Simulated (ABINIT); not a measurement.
The system is LaSb.

```
La Sb
1.0
     0.00000    3.24500    3.24500
     3.24500    0.00000    3.24500
     3.24500    3.24500    0.00000
La Sb
1 1
Cartesian
  0.0000 0.0000 0.0000
  3.2450 3.2450 3.2450
```

Base run:

```yaml
Program: ABINIT 10.8.3 (patched build)
Functional: revPBE
Potentials_or_basis: JTH PAW PBE v2.0
Cutoff: 680 eV
k_mesh: 7 × 7 × 7
Occupations: fermi-dirac, width 0.05 eV
Spin: no spin polarisation
```

Its results: band gap on the k mesh none (metal or under the smearing width); pressure 2.6 GPa.

Q: After a change of settings the same cell gave: band gap on the k mesh none (metal or under the smearing width); pressure 1.8 GPa. Which change was it?
A. functional from revPBE to LDA; potentials or basis from JTH PAW PBE v2.0 to JTH PAW LDA v2.0 sp; valence electrons from 26 to 16
B. functional from revPBE to LDA; potentials or basis from JTH PAW PBE v2.0 to JTH PAW LDA v2.0
C. functional from revPBE to BP86
D. functional from revPBE to WC

A: C.

Caveats: the PAW data sets were made with another functional, which shifts forces and pressure a little; spin-orbit coupling is left out, which moves the levels of the heavy elements.

Timing: 12 timed runs behind this (inputs of 2 atoms) took 15 s to 5.3 min of wall time each (median 3.4 min), on one thread of Arm Neoverse V1 or Arm Neoverse V2. Among them: PBE single point (2 runs), 15 to 24 s each; revPBE band structure, 5.3 min. This isn't a like-for-like benchmark. The hosts were shared with other jobs, which can slow a run.
